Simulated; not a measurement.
# GaP (F-43m): settings compared, part 2 of 2

The steps go on from the part before.

## Step 3: Band structure, RPBE

File input.yaml:

```yaml
crystal:
  lattice:
    - [0.0, 2.72525, 2.72525]
    - [2.72525, 0.0, 2.72525]
    - [2.72525, 2.72525, 0.0]
  atoms:
    - { symbol: Ga, position: [0.0, 0.0, 0.0] }
    - { symbol: P, position: [0.75, 0.75, 0.75] }
hamiltonian:
  xc: rpbe
  pseudopotentials: { kind: paw }
kpoints:
  mp_grid: { grid: [8, 8, 8] }
  band_path:
    path:
      - [[0.0, 0.0, 0.0], [0.5, 0.0, 0.5], [0.5, 0.25, 0.75], [0.375, 0.375, 0.75], [0.0, 0.0, 0.0], [0.5, 0.5, 0.5], [0.625, 0.25, 0.625], [0.5, 0.25, 0.75], [0.5, 0.5, 0.5], [0.375, 0.375, 0.75]]
      - [[0.625, 0.25, 0.625], [0.5, 0.0, 0.5]]
    npoints: 14
scf:
  occupations: { method: fermi_dirac, width: 0.05 }
  n_extra_bands: 6
output:
  forces: true
  stress: true
  eigenvalues: true
  fatbands: false
```

Potentials or basis: built-in PAW.

Launch:

```console
dft run input.yaml --threads 2 --pin off --max-ram 5632MiB --backend cpu --events-out ev --progress --plain --runs-dir out
```

The log of the run:

```text
Warning: RAYON_NUM_THREADS=2 ignored (pool sized by the plan → 2); use --threads N
scf.n_extra_bands = 6 over 9 filled bands (N_el = 18.0): the run solves 15 bands
Engine: dft, x86_64-unknown-linux-gnu
Pseudopotentials: kind: paw
Pseudopotential: Ga, paw, valence charge 13, recommended cutoff 420 eV (normal), Ga.paw
Pseudopotential: P, paw, valence charge 5, recommended cutoff 420 eV (normal), P.paw
Functional definition: RPBE
  parameter kappa = 0.804
  parameter beta = 0.06672455060314922
  exchange = rpbe_x(kappa = kappa, mu = beta*pi^2/3)
  correlation = pbe_c(beta = beta)
Crystal: 2 atoms, lattice volume = 40.481 Å³
Basis set: ecut = 420 eV, 749 PW (Γ), exchange–correlation on 54×54×54 points (8 copies of the dense FFT grid, shifted against one another)
Bands: 15, of which v1, the nominal top of the filled ones, is band 9 counted from 1 (8 counted from 0)
Symmetry: 24 space group operations
Space group: F-43m (ITA 216), of the structure as read, at distance tolerance 3.4e-5 Å
k-points: 29 of 512 (time reversal used)
Non-local potential: Ga, projectors of the file, l = 0: 2, l = 1: 2, l = 2: 3, l = 3: 1
Non-local potential: P, projectors of the file, l = 0: 2, l = 1: 2, l = 2: 2
PAW form: soft (Blöchl's): semilocal exchange-correlation on the pseudo side does not see the compensation charge
PAW frozen core: Ga, regenerated for the run's functional, and the local potential with it (the file was generated under x = pbe(κ = 0.804, μ = 0.2195149727645171), c = pbe(β = 0.06672455060314922))
PAW frozen core: P, regenerated for the run's functional, and the local potential with it (the file was generated under x = pbe(κ = 0.804, μ = 0.2195149727645171), c = pbe(β = 0.06672455060314922))
PAW one-centre angular grid: Ga, 590 points (default); XC on 64 Gauss nodes
PAW one-centre angular grid: P, 110 points (default); XC on 64 Gauss nodes
Initial density: superposition of atomic densities (neutral atoms: chi_scale 0, normalization atom), corrected by the library's trained network
Initial wavefunctions: pseudopotential atomic-orbital guess
[... 11 lines left out ...]
NSCF: frozen V_eff on 142 k-points
SCF converged after 7 iterations
Free energy (F): -4548.370860 eV
Harris-Foulkes:  -4548.370860 eV  (|F-HF|=8.55e-11)
Internal energy: -4548.370860 eV  (E = F + TS)
E sigma→0 (E₀):  -4548.370860 eV
Fermi energy:    8.019195 eV
--- Per-component energies (eV) ---
  E_band       = -56.046690
  E_kinetic    = 186.238574
  E_local      = -2199.859733  (includes V_loc(G=0)·N_el)
  E_nonlocal   = 458.056013
  E_hartree    = 1017.946495
  E_xc         = -130.924074
  E_vxc        = -118.810429  (∫ρ·V_xc dr)
  E_paw        = -2567.028472  (= ΣΔE_a)
  E_vpaw       = -417.561773  (= ΣTr[D̂ρ^β])
  E_aug_tail   = -0.000099  (compensation charges beyond the density's cutoff)
  E_ewald      = -1312.644944
  E_core_change = -0.154620  (= ΣΔE_core)
  E_smearing   = -0.000000  (= −TS)
  E_closure    = 0.000000  (closes the sum)
  Σ components = -4548.370860   (vs F -4548.370860, Δ=0.00e0)
--- Forces (eV/Å), atoms counted from 1 ---
  atom   1  Ga    -0.00000000    -0.00000000    -0.00000000
  atom   2  P      0.00000000    -0.00000000     0.00000000
  max |Σ_I F_I| component: 1.11e-16 eV/Å
--- Stress (GPa, compression-positive) ---
        4.620630       0.000000      -0.000000
        0.000000       4.620630       0.000000
       -0.000000       0.000000       4.620630
  P = ⅓ Tr σ = 4.6206 GPa (46.206 kbar)
--- Band table (eV; the first three rows and the last of 29) ---
  k-point 0: bands = ["-7.3228", "-7.3228", "-7.3228", "-7.2230", "-7.2230", "-5.2842", "7.1814", "7.1814", "7.1814", "9.1396", "11.1036", "11.1036", "11.1036", "16.2164", "16.8916"]
  k-point 1: bands = ["-7.3369", "-7.3181", "-7.3181", "-7.2231", "-7.2231", "-5.0819", "5.5812", "6.9531", "6.9531", "9.7280", "11.4515", "11.4515", "11.7199", "16.3100", "16.3100"]
  k-point 2: bands = ["-7.3676", "-7.3081", "-7.3081", "-7.2217", "-7.2217", "-4.5096", "3.3413", "6.5219", "6.5219", "9.4315", "11.9571", "11.9571", "13.6341", "16.1451", "16.1451"]
  k-point 28: bands = ["-7.4231", "-7.2837", "-7.2628", "-7.2380", "-7.2142", "-2.2410", "0.6755", "3.6341", "3.7924", "11.9619", "12.0887", "13.3546", "13.4147", "18.8739", "19.0146"]
```

bands.tsv:

```text
# k_distance	band_0	band_1	band_2	band_3	band_4	band_5	band_6	band_7	band_8	band_9	band_10	band_11	band_12	band_13	band_14
# fermi_ev = 8.019195
# lock_threshold_ev = 1e-6
[... 156 lines left out ...]
7.312537	-15.460446	-15.279488	-15.276738	-15.275073	-15.220971	-10.346061	-7.538910	-3.633318	-3.489489	0.989858	1.226981	9.496939	9.576296	10.529392	11.250777
7.341649	-15.460953	-15.278745	-15.276499	-15.275663	-15.220691	-10.348581	-7.544499	-3.566470	-3.500814	0.960976	1.131823	9.647117	9.694918	10.532944	11.342504
7.370761	-15.461261	-15.278198	-15.276355	-15.276113	-15.220519	-10.350181	-7.547876	-3.524310	-3.507619	0.933118	1.083261	9.756767	9.771897	10.510616	11.408880
7.399873	-15.461364	-15.277972	-15.276307	-15.276307	-15.220462	-10.350729	-7.549005	-3.509889	-3.509889	0.921035	1.069513	9.798695	9.798695	10.496681	11.434449
```

Wall time 5.8 s (2 threads of Intel Xeon at 2.50GHz (Skylake/Cascade Lake), shared host); peak memory 0.33 GiB.

What came out:

```
Free energy             : -4548.3709 eV
Pressure                : 4.6 GPa
Band gap on the k mesh  : 1.73 eV, indirect (least direct gap 1.96 eV)
Band gap along the path : 1.69 eV, indirect (least direct gap 1.96 eV)
```

Levels at the corners of the path, in eV from the valence-band top:
| point | band 6 | band 7 | band 8 | band 9 | band 10 | band 11 | band 12 | band 13 |
| --- | --- | --- | --- | --- | --- | --- | --- | --- |
| Γ | -12.47 | 0.00 | 0.00 | 0.00 | 1.96 | 3.92 | 3.92 | 3.92 |
| X | -9.51 | -6.71 | -2.67 | -2.67 | 1.76 | 1.91 | 10.64 | 10.64 |
| W | -9.42 | -6.51 | -3.55 | -3.39 | 4.78 | 4.91 | 6.17 | 6.23 |
| K | -9.55 | -6.50 | -3.90 | -2.24 | 2.28 | 4.87 | 8.27 | 8.34 |
| Γ | -12.47 | 0.00 | 0.00 | 0.00 | 1.96 | 3.92 | 3.92 | 3.92 |
| L | -10.41 | -6.59 | -1.11 | -1.11 | 1.77 | 4.75 | 4.75 | 8.45 |
| U | -9.55 | -6.50 | -3.90 | -2.24 | 2.28 | 4.87 | 8.27 | 8.34 |
| W | -9.42 | -6.51 | -3.55 | -3.39 | 4.78 | 4.91 | 6.17 | 6.23 |
| L | -10.41 | -6.59 | -1.11 | -1.11 | 1.77 | 4.75 | 4.75 | 8.45 |
| K | -9.55 | -6.50 | -3.90 | -2.24 | 2.28 | 4.87 | 8.27 | 8.34 |
| U | -9.55 | -6.50 | -3.90 | -2.24 | 2.28 | 4.87 | 8.27 | 8.34 |
| X | -9.51 | -6.71 | -2.67 | -2.67 | 1.76 | 1.91 | 10.64 | 10.64 |

Caveat: the PAW data sets come from PBE, with cores solved anew for the run's functional, which leaves a small shift of forces and pressure.

## Step 4: Band structure, revPBE

Changes to input.yaml since step 3:

```diff
@@ -9,3 +9,3 @@
 hamiltonian:
-  xc: rpbe
+  xc: revpbe
   pseudopotentials: { kind: paw }
```

Launch:

```console
dft run input.yaml --threads 2 --pin off --max-ram 5632MiB --backend cpu --events-out ev --progress --plain --runs-dir out
```

It took 5.2 s on 2 threads of Intel Xeon at 2.50GHz (Skylake/Cascade Lake), shared host; peak memory 0.33 GiB.

The run converged. Its results:

| Item | Value |
| --- | --- |
| Free energy | -4545.8523 eV |
| Pressure | 4.0 GPa |
| Band gap on the k mesh | 1.71 eV, indirect (least direct gap 1.92 eV) |
| Band gap along the path | 1.66 eV, indirect (least direct gap 1.92 eV) |

Levels at the corners of the path, in eV from the valence-band top:
```csv
point,band 7,band 8,band 9,band 10,band 11,band 12
Γ,0.00,0.00,0.00,1.92,3.91,3.91
X,-6.72,-2.68,-2.68,1.73,1.88,10.62
W,-6.52,-3.56,-3.40,4.76,4.90,6.15
K,-6.51,-3.91,-2.25,2.25,4.85,8.26
Γ,0.00,0.00,0.00,1.92,3.91,3.91
L,-6.60,-1.12,-1.12,1.74,4.74,4.74
U,-6.51,-3.91,-2.25,2.25,4.85,8.26
W,-6.52,-3.56,-3.40,4.76,4.90,6.15
L,-6.60,-1.12,-1.12,1.74,4.74,4.74
K,-6.51,-3.91,-2.25,2.25,4.85,8.26
U,-6.51,-3.91,-2.25,2.25,4.85,8.26
X,-6.72,-2.68,-2.68,1.73,1.88,10.62
```

Caveat: the PAW data sets come from PBE, with cores solved anew for the run's functional, which leaves a small shift of forces and pressure.

## Step 5: The runs side by side

```csv
level,spin,k mesh,gap on the mesh (eV),pressure (GPa)
PBEsol,"SOC, no magnetisation",6 × 6 × 6,1.48,-0.5
RPBE,off,8 × 8 × 8,1.73,4.6
revPBE,off,8 × 8 × 8,1.71,4.0
```

Alike in all rows: task band structure; potentials or basis built-in PAW; cell as given; cutoff (eV) 420; smearing fermi-dirac 0.05 eV.

The pressure there spans -0.5 GPa (PBEsol) to 4.6 GPa (RPBE); a positive pressure means that this level wants a larger cell, a negative one a smaller.

Caveats: the PAW data sets come from PBE, with cores solved anew for the run's functional, which leaves a small shift of forces and pressure.

Total energies depend on the potentials used, so only differences within one code and one set of settings carry meaning.

## Step 6: Comparison with measurements

Step 2. Measured gap of GaP: 2.34 eV (indirect; 10 K; quoted in “Stacking defects in GaP nanowires: Electronic structure and optical properties”, 2018, arxiv:1810.01194). This calculation gives 1.43 eV (-0.91 eV). The value is that of PBEsol, without temperature or zero-point motion. Semilocal functionals fall short of measured gaps as a rule.

Step 3. Measured gap of GaP: 2.34 eV (indirect; 10 K; quoted in “Stacking defects in GaP nanowires: Electronic structure and optical properties”, 2018, arxiv:1810.01194). This calculation gives 1.69 eV (-0.65 eV). Spin-orbit coupling on Ga is left out. The value is that of RPBE, without temperature or zero-point motion. Semilocal functionals fall short of measured gaps as a rule.

Step 4. Against the measured gap of GaP, 2.34 eV (indirect; 10 K; quoted in “Stacking defects in GaP nanowires: Electronic structure and optical properties”, 2018, arxiv:1810.01194), the calculated 1.66 eV is off by -0.68 eV. Spin-orbit coupling on Ga is left out. The value is that of revPBE, without temperature or zero-point motion. Semilocal functionals fall short of measured gaps as a rule.
